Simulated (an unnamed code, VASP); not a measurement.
# One calculation of Sn, two programs

```
Sn
1.0
    -2.02919    2.02919    1.66076
     2.02919   -2.02919    1.66076
     2.02919    2.02919   -1.66076
Sn
1
Cartesian
  0.0000 0.0000 0.0000
```

This isn't the form of Sn at room conditions, which is tetragonal (white tin).

Alike in both runs: task relaxation of cell and atoms; functional LDA; k mesh 10 × 10 × 10; occupations fermi-dirac, width 0.05 eV; no spin polarisation.

```csv
,VASP,unnamed code
version,VASP 6.6.1,unnamed code
potentials or method,"VASP PAW LDA potentials, release 64 (Sn_d)",unnamed-code PAW
plane-wave cutoff (eV),600,420
valence electrons in the cell,14,14
```

```csv
,VASP,unnamed code,unnamed code less VASP
"gap on the k mesh at the Fermi level, each at its own relaxed structure (eV)",none,none,-
relaxed volume (Å³/atom),25.60,25.60,+0.003
relaxed cell length with the largest relative difference (Å),3.239,3.239,+0.0003
energy change over the relaxation (meV/atom),-19,-19,-0.4
```

A gap of «none» marks a metal or a gap that the smearing closes.

Caveats: the plane-wave basis is chosen anew once the cell has moved, so the energies of steps on either side of that aren't comparable (unnamed code); the PAW data sets come from PBE, with cores solved anew for the run's functional, which leaves a small shift of forces and pressure (unnamed code).

Time and hardware:

|  | VASP | unnamed code |
| --- | --- | --- |
| wall time | not given | 3.7 s |
| run on | 1 core | 2 threads |
| processor | Intel Xeon Platinum 8559C (Emerald Rapids) | Arm Neoverse V2 |
| launch command | `mpirun -np 1 vasp_std > vasp.out` | `dft run input.yaml --threads 2 --pin off --max-ram 5632MiB --backend cpu --events-out ev --progress --plain --runs-dir out` |

Each time is that of a single run on a shared host, so it is rough. The unnamed code's time covers its whole relaxation, of 4 steps. The unnamed code was a development build.
